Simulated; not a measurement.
Sb$_{2}$Os: all-electron results

```
Sb Os
1.0
     5.93810    0.00000    0.00000
     0.00000    6.69610    0.00000
     0.00000    0.00000    3.20440
Sb Os
4 2
Direct
  0.18045 0.35889 0.00000
  0.81955 0.64111 0.00000
  0.68045 0.14111 0.50000
  0.31955 0.85889 0.50000
  0.00000 0.00000 0.00000
  0.50000 0.50000 0.50000
```

Atoms are numbered in the order listed.

Conventional cell: a = 5.938 Å, b = 6.696 Å, c = 3.204 Å, α = 90.00°, β = 90.00°, γ = 90.00°. Sb (atom 1) is surrounded by 3 Os at 2.63 to 2.66 Å and 1 Sb at 2.86 Å. Around Os (atom 5) lie 6 Sb at 2.63 to 2.66 Å.

The geometry is COD entry 4340967, unchecked; take it as a test cell.

No spin–orbit coupling, which matters for the heavy atoms here.

All numbers are computed: DFT, PBE, all-electron LAPW, scalar-relativistic; DFT, PBE, PAW with the program's default frozen-core files, scalar-relativistic.

For LAPW: a Γ-centred 5×4×9 k mesh, Fermi–Dirac smearing of 0.03 eV, basis error target 0.5 meV/atom, no spin polarisation. PAW takes a cutoff of 420 eV at this cell. The runs share mesh, smearing and spin set-up. Values come from LAPW unless marked.

```json
{
  "Pressure at this cell": "5.41 GPa",
  "Band gap": "0.35 eV, indirect from R (0.5, 0.5, 0.5) to the line Γ–Z (0, 0, 0.5) (so small a gap may close at points that the mesh and path miss)",
  "Stress xx, yy, zz (compression positive)": "6.10, 4.97, 5.17 GPa",
  "Largest force": "0.140 eV/Å on Sb1",
  "Smallest direct gap on the path": "1.09 eV",
  "Löwdin charges (with 0.48 e of the cell spilling out of the atomic basis, so their sizes and signs hang on that basis)": "Sb1 0.10, Os5 0.03 e",
  "Bader charges (from the PAW run)": "Sb1 +0.30, Os5 -0.60 e",
  "Volume per atom": "21.24 Å³"
}
```

Run times: of two timed runs behind this (inputs of 6 atoms), the shorter took 28 s of wall time and the longer 1.7 min, on 2 threads (processor not recorded). The program was a development build.
